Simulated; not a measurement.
# Property card for AlCr₂C

Theory: DFT PBE, scalar-relativistic, plane waves, PAW.

Cutoff 420 eV; k points 12×12×4 on the computed 8-atom cell (Γ-centred); Gaussian smearing, width 0.10 eV; no spin polarisation.

The structure is relaxed at this level of theory with its symmetry kept. Whether it is the stable form of this composition wasn't checked.

```
Al Cr C
1.0
     2.84188    0.00000    0.00000
    -1.42094    2.46114    0.00000
     0.00000    0.00000   12.68964
Al Cr C
2 4 2
Direct
  0.66667 0.33333 0.25000
  0.33333 0.66667 0.75000
  0.33333 0.66667 0.41570
  0.66667 0.33333 0.91570
  0.66667 0.33333 0.58430
  0.33333 0.66667 0.08430
  0.00000 0.00000 0.50000
  0.00000 0.00000 0.00000
```

(1) Formation energy from the elements' standard states (uncorrected)?

(2) Density of states at the Fermi level?

(3) Löwdin character within 0.5 eV of the Fermi level?

(4) Bulk modulus?

(5) Its pressure derivative?

Spin polarisation was left out, and a magnetic state may lie lower.

A ferromagnetic start lost its moments in a first run, so spin was left out; other magnetic orders weren't tried.

## Answers

(1) -0.180 eV/atom.

(2) 6.07 states/eV per cell.

(3) Cr 3d 91 %.

(4) 187 GPa.

(5) 4.4.

Time and hardware: 12 of the runs behind this needed 1.9 to 59 s of wall time each (median 24 s), on 1 to 2 threads of Arm Neoverse V2 (where recorded). For example: PBE fixed-volume relaxation (7 runs), 21 to 26 s each on 2 threads; PBE single point, 59 s on 2 threads. Each time covers all that its run computed. Some hosts were shared, and the program was a development build.
